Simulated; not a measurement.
## ¹⁴N nuclear quadrupole resonance in SiH₁₂N₄F₄

Cell: a computed structure from the Materials Project (it need not be an observed phase), taken as it stands.

```
CELL_PARAMETERS angstrom
3.61769 -4.09011 0.00000
3.61769 4.09011 0.00000
0.00000 0.00000 13.67997
ATOMIC_POSITIONS crystal
Si 0.00000 0.00000 0.00000
Si 0.50000 0.50000 0.50000
H 0.37262 0.85623 0.07134
H 0.85623 0.37262 0.92866
H 0.35623 0.87262 0.57134
H 0.87262 0.35623 0.42866
H 0.62738 0.14377 0.92866
H 0.14377 0.62738 0.07134
H 0.64377 0.12737 0.42866
H 0.12737 0.64377 0.57134
H 0.15342 0.84658 0.15867
H 0.84658 0.15342 0.84133
H 0.34658 0.65342 0.65867
H 0.65342 0.34658 0.34133
H 0.22011 0.77989 0.33094
H 0.77989 0.22011 0.66906
H 0.27989 0.72011 0.83094
H 0.72011 0.27989 0.16906
H 0.93665 0.83834 0.31551
H 0.83834 0.93665 0.68449
H 0.33834 0.43665 0.81551
H 0.43665 0.33834 0.18449
H 0.06335 0.16166 0.68449
H 0.16166 0.06335 0.31551
H 0.66166 0.56335 0.18449
H 0.56335 0.66166 0.81551
N 0.18564 0.81436 0.08343
N 0.81436 0.18564 0.91657
N 0.31436 0.68564 0.58343
N 0.68564 0.31436 0.41657
N 0.11324 0.88676 0.29212
N 0.88676 0.11324 0.70788
N 0.38676 0.61324 0.79212
N 0.61324 0.38676 0.20788
F 0.25631 0.08008 0.92798
F 0.08008 0.25631 0.07202
F 0.58008 0.75631 0.42798
F 0.75631 0.58008 0.57202
F 0.74369 0.91992 0.07202
F 0.91992 0.74369 0.92798
F 0.41992 0.24369 0.57202
F 0.24369 0.41992 0.42798
```

Sites (sets of like atoms) are named by element and the number of their first atom in this list.

Computed with an electronic-structure code: DFT, PBE, plane waves and PAW, scalar-relativistic, 420 eV cutoff, Γ-centred 4×4×2 k-points, Fermi–Dirac smearing 0.02 eV.

¹⁴N: I = 1, Q = 20.44 mb (year-2017 value). Static lattice, zero field.

Sites with a gradient: N27 (atoms 27, 28, 29, 30; 3 H at 1.03–1.06 Å, 1 Si at 1.90 Å); N31 (atoms 31, 32, 33, 34; 3 H at 1.02 Å; also 1 H at 1.85 Å).

Task: The simulated spectrum has lines at 0.0976, 0.398, 0.879, 1.28, 2.65, 2.75 MHz. Sort them into the sets that belong together, and say which site each set most likely comes from.

Result: For I = 1 the lines are ν± = (3/4)|C_Q|(1 ± η/3) and ν₀ = |C_Q|η/2. N27: 0.398, 0.879, 1.28 MHz (|C_Q| = 1.44 MHz, η = 0.55). N31: 0.0976, 2.65, 2.75 MHz (|C_Q| = 3.60 MHz, η = 0.05).

The sites follow from the calculation. At N31 V_zz stands upright on the plane through its three neighbours (within 2°). Like point charges on the first shell alone (each adding as 1/d³) would give the same order.

Time and hardware: the run behind this (42 atoms in its input) took 67 s of wall time on one thread of Arm Neoverse V2. The command was `dft run input.yaml --threads 1 --pin off --max-ram 2560MiB --backend cpu --events-out ev --progress --plain --runs-dir out`. The host was shared with other jobs. The program was a development build.
